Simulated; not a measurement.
The system is AsRu.

```
Ru As
1.0
     5.73150    0.00000    0.00000
     0.00000    3.34278    0.00000
     0.00000    0.00000    6.36869
Ru As
4 4
Direct
  0.00543 0.75000 0.20446
  0.99457 0.25000 0.79554
  0.50543 0.75000 0.29554
  0.49457 0.25000 0.70446
  0.80378 0.75000 0.56990
  0.19622 0.25000 0.43010
  0.30378 0.75000 0.93010
  0.69622 0.25000 0.06990
```

The cell is a database's computed one.

| Item | Value |
| --- | --- |
| Program | unnamed code |
| Task | relaxation of cell and atoms |
| Functional | BLYP |
| Potentials or basis | built-in PAW |
| Cutoff | 420 eV (not typed: the program's choice for these potentials) |
| k mesh | 5 × 8 × 4 |
| Occupations | fermi-dirac, width 0.05 eV |
| Spin | no spin polarisation |

At the start: volume 15.25 Å³/atom.

Task: Where does the relaxation end?

Result: It ends after 12 steps and the volume is 16.68 Å³/atom (+9.4 %); space group Pnma (No. 62, to 0.05 Å).

Step by step:
```
step  energy change (eV)  largest force (eV/Å)  volume (Å³)
   1              0.0000                0.1667       122.02
   2             -0.3770                0.1634       135.44
   3             -0.4327                0.0903       133.09
   4             -0.4517                0.1550       133.03
   5             -0.4609                0.0897       133.28
   6             -0.4626                0.0296       133.06
   7             -0.4633                0.0040       133.26
   8             -0.4633                0.0005       133.26
   9             -0.4721                0.0010       133.26
  10             -0.4723                0.0127       133.69
  11             -0.4726                0.0011       133.44
  12             -0.4726                0.0010       133.44
```

Final structure:
```xyz
8
Lattice="5.7254 0.0000 0.0000 0.0000 3.6532 0.0000 0.0000 0.0000 6.3800" Properties=species:S:1:pos:R:3 pbc="T T T"
Ru    0.0642    2.7399    1.3191
Ru    5.6612    0.9133    5.0609
Ru    2.9269    2.7399    1.8709
Ru    2.7985    0.9133    4.5090
As    4.5734    2.7399    3.7212
As    1.1520    0.9133    2.6588
As    1.7107    2.7399    5.8488
As    4.0147    0.9133    0.5312
```

Caveat: the plane-wave basis is chosen anew once the cell has moved, so the energies of steps on either side of that aren't comparable; the PAW data sets come from PBE, with cores solved anew for the run's functional, which leaves a small shift of forces and pressure.

Time and hardware: the BLYP cell relaxation behind this (8 atoms in its input) took 88 s of wall time on 4 threads of Arm Neoverse V2, with a peak memory of 0.75 GiB. Launch command: `dft run input.yaml --threads 4 --pin off --max-ram 11264MiB --backend cpu --events-out ev --progress --plain --runs-dir out`. The host was shared, and the program was a development build.
